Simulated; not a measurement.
A run of the program is set up as follows.

input.yaml

```yaml
crystal:
  lattice:
    - [4.3742770079, 0.0, 0.0]
    - [-2.1871385039, 3.788235012, 0.0]
    - [0.0, 0.0, 7.62668553]
  atoms:
    - { symbol: Ba, position: [0.002698, 0.00255, -0.002193] }
    - { symbol: P, position: [0.334731, 0.654052, 0.28116] }
    - { symbol: P, position: [0.669304, 0.326098, 0.716186] }
    - { symbol: Mg, position: [0.321094, 0.677129, 0.629232] }
    - { symbol: Mg, position: [0.668544, 0.340655, 0.377243] }
hamiltonian:
  xc: pbe
  pseudopotentials: { kind: paw }
kpoints:
  mp_grid: { grid: [7, 7, 4] }
scf:
  occupations: { method: fermi_dirac, width: 0.05 }
output:
  forces: true
  stress: true
  eigenvalues: true
```

Potentials or basis: built-in PAW.

Launch:

```console
$ dft run input.yaml --threads 2 --pin off --max-ram 5120MiB --backend cpu --events-out ev --progress --plain --runs-dir out
```

(1) What does it give for the pressure?

(2) Predict the band gap on the k mesh.

## Answers

(1) 0.4 GPa.

(2) 1.13 eV, indirect (least direct gap 1.77 eV).

Caveat: odd divisions of the mesh miss points on the zone boundary, where band edges often lie, so the gap on the mesh can be too wide; spin-orbit coupling is left out, which moves the levels of the heavy elements.

Run time: the PBE single point behind this (5 atoms in its input) took 17 s (wall time) on 2 threads of Arm Neoverse V1, with a peak memory of 0.51 GiB. The host was shared, so the time is rough. The program was a development build.
